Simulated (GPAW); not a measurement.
# TiAs (P6_3/mmc) in GPAW: notebook

Aim: see how the results for TiAs move with the level of theory and the settings. Levels: vdW-DF, r2SCAN. Tasks: band structure.

Program: GPAW 26.7.0. These are calculated values, not measurements. Logs are shortened: lines on timing, memory, paths and dates and some standing lists are left out, and cuts for length are marked. The log counts tension as positive stress, the text compression.

**1. The structure**

Symmetry: P6_3/mmc, No. 194, hexagonal system. The conventional cell has a = 3.650 Å, b = 3.650 Å, c = 12.300 Å, α = 90.00°, β = 90.00°, γ = 120.00°. As (site symmetry -6m2) is surrounded by 6 Ti at 2.61 Å. As (site symmetry -3m) has 6 Ti at 2.61 Å as nearest neighbours. Ti (site symmetry 3m) has 6 As at 2.61 Å as nearest neighbours.

**2. Band structure, vdW-DF, spin-orbit coupling, no magnetisation**

run.py reads:

```python
import numpy as np
from ase.dft.bandgap import bandgap
from ase.io import read, write
from gpaw import GPAW, PW
from gpaw.spinorbit import soc_eigenstates

atoms = read('POSCAR')

calc = GPAW(mode=PW(600),
            xc={'name': 'vdW-DF', 'backend': 'libvdwxc'},
            kpts={'size': (5, 5, 2), 'gamma': True},
            occupations={'name': 'fermi-dirac', 'width': 0.05},
            nbands=61,
            convergence={'density': 1e-05, 'energy': 1e-05},
            maxiter=150,
            txt='gpaw.txt')
atoms.calc = calc
energy = atoms.get_potential_energy()
forces = atoms.get_forces()
calc.write('gs.gpw')
write('result.traj', atoms)
print(f'Energy: {energy:.6f} eV')
print('Forces (eV/A):')
print(forces.round(4))
print('Fermi level:', round(calc.get_fermi_level(), 4), 'eV')
print(f'Gap: {bandgap(calc)[0]:.4f} eV, direct: {bandgap(calc, direct=True)[0]:.4f} eV')

path = atoms.cell.bandpath('GMKGALHA,LM,KH', npoints=100, eps=1e-4)
bs_calc = calc.fixed_density(kpts=path, symmetry='off', nbands=91,
                             convergence={'bands': 'CBM+6.0', 'eigenstates': 1e-6}, txt='bands.txt')
bs = bs_calc.band_structure()
bs.write('bs.json')
print(f'Gap on the path: {bandgap(bs_calc)[0]:.4f} eV')

soc = soc_eigenstates(bs_calc, theta=0, phi=0)
np.savetxt('soc_bands.dat', soc.eigenvalues(), fmt='%.4f')
mesh = soc_eigenstates('gs.gpw', theta=0, phi=0)
np.savetxt('soc_mesh.dat', mesh.eigenvalues(), fmt='%.4f')
print('Fermi level with spin-orbit coupling:', round(mesh.fermi_level, 4), 'eV')
```

POSCAR reads:

```
TiAs
1.0
    3.6500000000      0.0000000000      0.0000000000
   -1.8250000000      3.1609927238      0.0000000000
    0.0000000000      0.0000000000     12.3000000000
As Ti
4 4
Direct
    0.6666666667      0.3333333333      0.2500000000
    0.3333333333      0.6666666667      0.7500000000
    0.0000000000      0.0000000000      0.5000000000
    0.0000000000      0.0000000000      0.0000000000
    0.6666666667      0.3333333333      0.8750000000
    0.3333333333      0.6666666667      0.3750000000
    0.6666666667      0.3333333333      0.6250000000
    0.3333333333      0.6666666667      0.1250000000
```

Potentials or basis: GPAW PAW data sets (gpaw-data 1.2.1), pw.

Run with:

```bash
> OMP_NUM_THREADS=1 python run.py
```

gpaw.txt:

```text
__  _  _
 | _ |_)|_||  |
 |__||  | ||/\| - 26.7.0

Input parameters:
  mode=PW(ecut=600.0),
  convergence={'density': 1e-05, 'energy': 1e-05},
  kpts=MonkhorstPack(size=(5, 5, 2), gamma=True),
  maxiter=150,
  nbands=61,
  occupations=Occupations(name='fermi-dirac', width=0.05),
  xc=XC(name='vdW-DF', backend='libvdwxc')

Diagonalizing LCAO Hamiltonian
Converting LCAO to pw mode

            Ti

        As

            Ti

       Asi

            As
        Ti

       As

Atoms  # Å, Bohr magnetons
|   | symbol |         x |        y |         z |    initial magnetic moments |
|---|--------|-----------|----------|-----------|-----------------------------|
| 0 |     As |  1.825000 | 1.053664 |  3.075000 | ( 0.0000,  0.0000,  0.0000) |
| 1 |     As | -0.000000 | 2.107328 |  9.225000 | ( 0.0000,  0.0000,  0.0000) |
| 2 |     As |  0.000000 | 0.000000 |  6.150000 | ( 0.0000,  0.0000,  0.0000) |
| 3 |     As |  0.000000 | 0.000000 |  0.000000 | ( 0.0000,  0.0000,  0.0000) |
| 4 |     Ti |  1.825000 | 1.053664 | 10.762500 | ( 0.0000,  0.0000,  0.0000) |
| 5 |     Ti | -0.000000 | 2.107328 |  4.612500 | ( 0.0000,  0.0000,  0.0000) |
| 6 |     Ti |  1.825000 | 1.053664 |  7.687500 | ( 0.0000,  0.0000,  0.0000) |
| 7 |     Ti | -0.000000 | 2.107328 |  1.537500 | ( 0.0000,  0.0000,  0.0000) |

Unit cell  # Å
| periodic |         x |        y |         z |   lengths |     angles |
|----------|-----------|----------|-----------|-----------|------------|
|      yes |  3.650000 | 0.000000 |  0.000000 |  3.650000 |  90.000000 |
|      yes | -1.825000 | 3.160993 |  0.000000 |  3.650000 |  90.000000 |
|      yes |  0.000000 | 0.000000 | 12.300000 | 12.300000 | 120.000000 |

Number of symmetries: 12
Symmetry operations  # r_c * U_cc + t_c -> r_c
|    | kind |            matrix            |
|----|------|------------------------------|
|  0 |  σ   |  1, 1, 0,  0,-1, 0,  0, 0, 1 |
|  1 |  S6  |  1, 1, 0, -1, 0, 0,  0, 0,-1 |
|  2 |  E   |  1, 0, 0,  0, 1, 0,  0, 0, 1 |
|  3 |  C2  |  1, 0, 0, -1,-1, 0,  0, 0,-1 |
|  4 |  C2  |  0, 1, 0,  1, 0, 0,  0, 0,-1 |
|  5 |  C3  |  0, 1, 0, -1,-1, 0,  0, 0, 1 |
|  6 |  S6  |  0,-1, 0,  1, 1, 0,  0, 0,-1 |
|  7 |  σ   |  0,-1, 0, -1, 0, 0,  0, 0, 1 |
|  8 |  σ   | -1, 0, 0,  1, 1, 0,  0, 0, 1 |
|  9 |  i   | -1, 0, 0,  0,-1, 0,  0, 0,-1 |
| 10 |  C3  | -1,-1, 0,  1, 0, 0,  0, 0, 1 |
| 11 |  C2  | -1,-1, 0,  0, 1, 0,  0, 0,-1 |

BZ-sampling:
  Number of BZ points: 50
  Number of IBZ points: 10

  Monkhorst-Pack size: [5, 5, 2]
  Monkhorst-Pack shift: [0.0, 0.0, 0.25]

K-points  # in reciprocal-cell coordinates
|   |                                coordinates |     weight |
|---|--------------------------------------------|------------|
| 0 | (  0.00000000,   0.00000000,   0.00000000) | 0.02000000 |
| 1 | (  0.00000000,   0.00000000,   0.50000000) | 0.02000000 |
| 2 | (  0.20000000,   0.00000000,   0.00000000) | 0.12000000 |
| 3 | (  0.20000000,   0.00000000,   0.50000000) | 0.12000000 |
| 4 | (  0.40000000,  -0.20000000,   0.00000000) | 0.12000000 |
| 5 | (  0.40000000,  -0.20000000,   0.50000000) | 0.12000000 |
| 6 | (  0.40000000,   0.00000000,   0.00000000) | 0.12000000 |
| 7 | (  0.40000000,   0.00000000,   0.50000000) | 0.12000000 |
| 8 | (  0.40000000,   0.40000000,   0.00000000) | 0.12000000 |
| 9 | (  0.40000000,   0.40000000,   0.50000000) | 0.12000000 |

Plane wave coefficients: 4802
Cutoff: 600.0 eV

Spin-components: 1 (collinear spins)
Bands:           61
Projectors:      44
Spin-degeneracy: 2
Datatype:        complex128

Parallelization:
  kpt:    1
  domain: 1
  band:   1

Density:
  Valence electrons: 68.0
  Components: 1
  Grid points: [21 21 70]
  Charge: 0.0  # |e|

Potential:
  Grid points: [21 21 70]

species:
  As:
    name:    Arsenic
    Z:       33.0
    valence: 5
    core:    28
    charge:  0.0  # [|e|]
    compensation charges:
      type: gauss
      rc: 0.33  # [Å]
      lmax: 2
    cutoffs:
      filter: 1.87  # [Å]
      core: 2.96  # [Å]
    projectors
    | kind |    occ | energy [eV] | rcut [Å] |
    |------|--------|-------------|----------|
    |   4s |  2.000 |     -14.425 |    1.058 |
    |   4p |  3.000 |      -5.155 |    1.058 |
    |    s |        |      12.786 |    1.058 |
    |    p |        |      22.056 |    1.058 |
    |    d |        |       0.000 |    1.058 |

    Using partial waves for As as LCAO basis

  Ti:
    name:    Titanium
    Z:       22.0
    valence: 12
    core:    10
    charge:  0.0  # [|e|]
    compensation charges:
      type: gauss
      rc: 0.38  # [Å]
      lmax: 2
    cutoffs:
      filter: 2.23  # [Å]
      core: 1.02  # [Å]
    projectors
    | kind |    occ | energy [eV] | rcut [Å] |
    |------|--------|-------------|----------|
    |   3s |  2.000 |     -62.686 |    1.270 |
    |   4s |  2.000 |      -4.427 |    1.270 |
    |   3p |  6.000 |     -38.877 |    1.058 |
    |   4p |  0.000 |      -1.455 |    1.058 |
    |   3d |  2.000 |      -4.209 |    1.058 |
    |    d |        |      23.002 |    1.058 |

    Using partial waves for Ti as LCAO basis

Reference energy: -338939.660085  # eV

eigensolver:
  PPCG
  Converge bands: occupied
  niter=2

density mixing:
  MSR1-Mixer
  Pratt-step length: 0.05
  Maximum mixing coefficient: 0.75
  Old densities: 10
  SVD Regularization: 0.005
  Good broyden scale: 1.0
  Trust region scale: 1.0
  Backstep threshold: 4.0
  History deletion threshold: 6.0
  Fourier metric: weight=20.0, sigma=0.015

occupation numbers:
  Fermi-Dirac:
    width: 0.0500  # eV

poisson solver:
  ecut: 4800.0  # eV

xc functional:
  name: vdW-DF with libvdwxc
  Mode: serial
  Semilocal: GGA_X_PBE_R+LDA_C_PW with 2 nearest neighbor stencil
  Local blocksize: 42 x 42 x 140
  PAW datasets: revPBE

convergence criteria:
- Maximum integral of absolute [dens]ity change: 1e-05 electrons / valence electron
- Maximum [total energy] change in last 3 cyles: 1e-05 eV / valence electron
- Maximum integral of absolute [eigenst]ate change: 4e-08 eV^2 / valence electron
maximum number of iterations: 150

SCF iterations
|iter     | |      energy | eigst |  dens |
|---------|-|-------------|-------|-------|
|iter:   1| | -284.416674 | +0.08 |       |
|iter:   2| | -284.289703 | -2.00 | -1.24 |
|iter:   3| | -284.053940 | -1.75 | -1.31 |
|iter:   4| | -284.113777 | -2.71 | -1.63 |
|iter:   5| | -284.571018 | -2.51 | -1.93 |
|iter:   6| | -284.139484 | -2.86 | -1.47 |
|iter:   7| | -284.139846 | -4.19 | -2.44 |
|iter:   8| | -284.140227 | -4.53 | -2.83 |
|iter:   9| | -284.140230c| -5.83 | -3.46 |
|iter:  10| | -284.140227c| -6.37 | -3.80 |
|iter:  11| | -284.140226c| -7.09 | -4.26 |
|iter:  12| | -284.140226c| -7.98c| -4.56 |
|iter:  13| | -284.140226c| -8.07c| -5.06c|

Converged in 13 steps
Energy contributions relative to reference atoms: (reference = -338939.660085)

Energy contributions:
  Kinetic:         118.819624
  Coulomb:        -110.203142
  Zero:             -1.145023
  External:          0.000000
  Xc:             -291.573868
  Entropy:          -0.075635
  Spinorbit:         0.000000
  ----------------------------
  Free energy:    -284.178043
  Extrapolated:   -284.140226

dipole moment: (-12.057124, -20.883552, -40.630885)  # |e|*Ang

Fermi level: 8.745
Eigenvalues  # (at kpt = [0.000, 0.000, 0.000])
| band index |      eig [eV] | occ [0-2] |
|------------|---------------|-----------|
|          0 |       -48.860 |     2.000 |
|        ... |               |           |
|         26 |         6.775 |     2.000 |
|         27 |         6.813 |     2.000 |
|         28 |         6.813 |     2.000 |
|         29 |         7.844 |     2.000 |
|         30 |         8.581 |     1.929 |
|         31 |         8.581 |     1.929 |
[... 8 lines left out ...]
|         40 |         9.574 |     0.000 |
|         41 |         9.574 |     0.000 |
|        ... |               |           |
|         60 |        18.441 |     0.000 |

No gap
No difference between direct/indirect transitions

Forces  # eV/Ang
|        x |        y |        z |
|----------|----------|----------|
|  0.00000 |  0.00000 |  0.00004 |  # As   0
|  0.00000 | -0.00000 | -0.00004 |  # As   1
| -0.00000 | -0.00000 |  0.00000 |  # As   2
| -0.00000 |  0.00000 |  0.00000 |  # As   3
| -0.00000 |  0.00000 |  0.83587 |  # Ti   4
|  0.00000 |  0.00000 |  0.83576 |  # Ti   5
| -0.00000 |  0.00000 | -0.83576 |  # Ti   6
| -0.00000 | -0.00000 | -0.83587 |  # Ti   7

# Writing to gs.gpw (mode='')
```

Run time: 10 min. Hardware: 1 thread of Arm Neoverse V1, shared host; peak memory 1.3 GiB.

What came out:

| Quantity | Value |
| --- | --- |
| Free energy | -284.1780 eV |
| Largest force | 0.836 eV/Å |
| Band gap along the path | none (metal or under the smearing width) |

Forces on the atoms (eV/Å):
```
As   0.000  0.000  0.000
As   0.000  0.000  0.000
As   0.000  0.000  0.000
As   0.000  0.000  0.000
Ti   0.000  0.000  0.836
Ti   0.000  0.000  0.836
Ti   0.000  0.000 -0.836
Ti   0.000  0.000 -0.836
```

Levels at the corners of the path, in eV from the Fermi level:
```tsv
point	band 66	band 67	band 68	band 69	band 70	band 71
Γ	-0.15	-0.13	-0.13	0.29	0.29	0.34
M	-1.37	-0.46	-0.46	-0.09	-0.09	0.75
K	0.19	0.57	0.57	0.59	0.59	0.74
Γ	-0.15	-0.13	-0.13	0.29	0.29	0.34
A	-0.02	-0.02	-0.02	-0.02	-0.02	-0.02
L	-1.08	-1.08	-1.08	0.54	0.54	0.54
H	0.37	0.38	0.38	0.65	0.65	0.65
A	-0.02	-0.02	-0.02	-0.02	-0.02	-0.02
L	-1.08	-1.08	-1.08	0.54	0.54	0.54
M	-1.37	-0.46	-0.46	-0.09	-0.09	0.75
K	0.19	0.57	0.57	0.59	0.59	0.74
H	0.37	0.38	0.38	0.65	0.65	0.65
```

Caveat: the k mesh is coarse (spacing up to 0.40 Å⁻¹), so the values aren't converged; spin-orbit coupling was added after a scalar SCF, so levels and gaps hold it while energy, forces, pressure and moments don't; this program's spin-orbit splittings come out too wide for heavy elements; the PAW data sets were made with another functional, which shifts forces and pressure a little.

**3. Band structure, r2SCAN, spin-orbit coupling, no magnetisation**

run.py, as its differences from that of step 2:

```diff
@@ -3,2 +3,3 @@
 from ase.io import read, write
+from ase.units import GPa
 from gpaw import GPAW, PW
@@ -9,3 +10,3 @@
 calc = GPAW(mode=PW(600),
-            xc={'name': 'vdW-DF', 'backend': 'libvdwxc'},
+            xc='MGGA_X_R2SCAN+MGGA_C_R2SCAN',
             kpts={'size': (5, 5, 2), 'gamma': True},
@@ -19,2 +20,3 @@
 forces = atoms.get_forces()
+stress = atoms.get_stress()
 calc.write('gs.gpw')
@@ -24,2 +26,3 @@
 print(forces.round(4))
+print('Stress (GPa):', (stress / GPa).round(3))
 print('Fermi level:', round(calc.get_fermi_level(), 4), 'eV')
@@ -27,3 +30,3 @@
 
-path = atoms.cell.bandpath('GMKGALHA,LM,KH', npoints=100, eps=1e-4)
+path = atoms.cell.bandpath('GMKGALHA,LM,KH', npoints=60, eps=1e-4)
 bs_calc = calc.fixed_density(kpts=path, symmetry='off', nbands=91,
@@ -34,5 +37,5 @@
 
-soc = soc_eigenstates(bs_calc, theta=0, phi=0)
+soc = soc_eigenstates(bs_calc, theta=90, phi=45, ignore_xc_potential=True)
 np.savetxt('soc_bands.dat', soc.eigenvalues(), fmt='%.4f')
-mesh = soc_eigenstates('gs.gpw', theta=0, phi=0)
+mesh = soc_eigenstates('gs.gpw', theta=90, phi=45, ignore_xc_potential=True)
 np.savetxt('soc_mesh.dat', mesh.eigenvalues(), fmt='%.4f')
```

POSCAR is that of step 2.

Potentials or basis: GPAW PAW data sets (gpaw-data 1.2.1), pw.

Run with:

```bash
> OMP_NUM_THREADS=1 python run.py
```

It took 18 min on 1 thread of Arm Neoverse V1, shared host; peak memory 1 GiB.

Results (log left out):

```
Free energy             : -106.4552 eV
Pressure                : -2.5 GPa
Largest force           : 0.790 eV/Å
Band gap along the path : none (metal or under the smearing width)
```

Forces on the atoms (eV/Å):
```
As   0.000  0.000  0.000
As   0.000  0.000  0.000
As   0.000  0.000  0.000
As   0.000  0.000  0.000
Ti   0.000  0.000  0.790
Ti   0.000  0.000  0.789
Ti   0.000  0.000 -0.789
Ti   0.000  0.000 -0.790
```

Stress tensor (GPa, compression positive):
```
-2.01  0.00  0.00
 0.00 -2.01  0.00
 0.00  0.00 -3.63
```

Levels at the corners of the path, in eV from the Fermi level:
```
point  band 65  band 66  band 67  band 68  band 69  band 70  band 71  band 72
    Γ    -0.15    -0.15    -0.14    -0.14     0.19     0.19     0.38     0.38
    M    -1.58    -1.58    -0.49    -0.49    -0.11    -0.11     0.78     0.78
    K     0.23     0.23     0.62     0.62     0.63     0.63     0.81     0.81
    Γ    -0.15    -0.15    -0.14    -0.14     0.19     0.19     0.38     0.38
    A     0.00     0.00     0.00     0.00     0.00     0.00     0.00     0.00
    L    -1.17    -1.17    -1.17    -1.17     0.59     0.59     0.59     0.59
    H     0.42     0.42     0.43     0.43     0.70     0.70     0.70     0.70
    A     0.00     0.00     0.00     0.00     0.00     0.00     0.00     0.00
    L    -1.17    -1.17    -1.17    -1.17     0.59     0.59     0.59     0.59
    M    -1.58    -1.58    -0.49    -0.49    -0.11    -0.11     0.78     0.78
    K     0.23     0.23     0.62     0.62     0.63     0.63     0.81     0.81
    H     0.42     0.42     0.43     0.43     0.70     0.70     0.70     0.70
```

Caveat: the k mesh is coarse (spacing up to 0.40 Å⁻¹), so the values aren't converged; spin-orbit coupling was added after a scalar SCF, so levels and gaps hold it while energy, forces, pressure and moments don't; this program's spin-orbit splittings come out too wide for heavy elements; the PAW data sets were made with another functional, which shifts forces and pressure a little.
